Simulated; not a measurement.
Crystal: ThP.

```
Th P
1.0
     0.00000    2.91200    2.91200
     2.91200    0.00000    2.91200
     2.91200    2.91200    0.00000
Th P
1 1
Direct
  0.50000 0.50000 0.50000
  0.00000 0.00000 0.00000
```

```yaml
Program: an electronic-structure code
Task: relaxation of cell and atoms
Functional: PBE
Potentials_or_basis: built-in PAW
Cutoff: "420 eV (not typed: the program's choice for these potentials)"
k_mesh: 8 × 8 × 8
Occupations: fermi-dirac, width 0.05 eV
Spin: no spin polarisation
Hubbard_terms: Th f U = 8 eV
```

At the start: volume 24.69 Å³/atom.

Q: How do energy, volume and symmetry change on relaxing?

A: It ends after 4 steps and the volume is 26.15 Å³/atom (+5.9 %); space group Fm-3m (No. 225, to 0.05 Å).

The path:
| step | energy change (eV) | largest force (eV/Å) | volume (Å³) |
| --- | --- | --- | --- |
| 1 | 0.0000 | 0.0000 | 49.39 |
| 2 | -0.0567 | 0.0000 | 52.70 |
| 3 | -0.0578 | 0.0000 | 52.30 |
| 4 | -0.0582 | 0.0000 | 52.30 |

Final structure:
```
CELL_PARAMETERS angstrom
0.00000 2.96822 2.96822
2.96822 0.00000 2.96822
2.96822 2.96822 0.00000
ATOMIC_POSITIONS crystal
Th 0.50000 0.50000 0.50000
P 0.00000 0.00000 0.00000
```

Caveat: the magnetic or orbital state may not be the lowest; the plane-wave basis is chosen anew once the cell has moved, so the energies of steps on either side of that aren't comparable; U without spin polarisation on a metal has little footing; the U is typed as a test and isn't derived for this compound.

Cost: the PBE+U cell relaxation behind this (2 atoms in its input) took 6.8 s (wall time) on 2 threads of Arm Neoverse V1, with a peak memory of 0.36 GiB. Launch command: `dft run input.yaml --threads 2 --pin off --max-ram 5632MiB --backend cpu --events-out ev --progress --plain --runs-dir out`. The host was shared with other jobs. The program was a development build.
